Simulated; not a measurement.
Method: DFT PBE, scalar-relativistic, plane waves, PAW. All cells share a 420 eV cutoff and Γ-centred k meshes spaced at most about 0.3 Å⁻¹ (about 0.25 or finer for metals, 2π included). No spin polarisation.

All energies are static (0 K, no zero-point motion).

Two forms of Ta3Sn were relaxed alike.

A.

```cif
data_structure
_symmetry_space_group_name_H-M 'I4/mmm'
_symmetry_Int_Tables_number 139
_cell_length_a 4.2633
_cell_length_b 4.2633
_cell_length_c 8.3782
_cell_angle_alpha 90.000
_cell_angle_beta 90.000
_cell_angle_gamma 90.000
_cell_volume 152.28
loop_
_atom_site_label
_atom_site_type_symbol
_atom_site_symmetry_multiplicity
_atom_site_Wyckoff_symbol
_atom_site_fract_x
_atom_site_fract_y
_atom_site_fract_z
_atom_site_occupancy
Ta1 Ta 2 b 0.50000 0.50000 0.00000 1
Ta2 Ta 4 d 0.50000 0.00000 0.25000 1
Sn1 Sn 2 a 0.00000 0.00000 0.00000 1
```

B.

```cif
data_structure
_symmetry_space_group_name_H-M 'Pm-3m'
_symmetry_Int_Tables_number 221
_cell_length_a 4.2260
_cell_length_b 4.2260
_cell_length_c 4.2260
_cell_angle_alpha 90.000
_cell_angle_beta 90.000
_cell_angle_gamma 90.000
_cell_volume 75.47
loop_
_atom_site_label
_atom_site_type_symbol
_atom_site_symmetry_multiplicity
_atom_site_Wyckoff_symbol
_atom_site_fract_x
_atom_site_fract_y
_atom_site_fract_z
_atom_site_occupancy
Ta1 Ta 3 c 0.00000 0.50000 0.50000 1
Sn1 Sn 1 a 0.00000 0.00000 0.00000 1
```

Problem. Which arrangement of the elements on these sites is preferred, and by what margin?

Solution. B is lower, by 56 meV/atom. The two share one framework of sites and differ in which element sits where. A has the TiAl3 (D0_22) type, space group I4/mmm (No. 139), 19.0 Å³/atom and no gap on its mesh; B has the Cu3Au (L1_2) type, space group Pm-3m (No. 221), 18.9 Å³/atom and no gap. Counting all near atoms (those within 1.25 times the shortest distance at each site), A and B both have Ta 12, Sn 12. Even the lower one lies +0.04 eV/atom against the reference forms of the elements (uncorrected), so neither is stable at this level. Both come from invented guesses. The lowest form computed isn't among them: it has the A15 type, space group Pm-3n (No. 223), 18.8 Å³/atom, is reached from a cell as deposited in COD and lies 74 meV/atom below the best shown.

Spin–orbit coupling, which can matter for Ta, is left out. Cells relaxed within their symmetry can be saddle points.
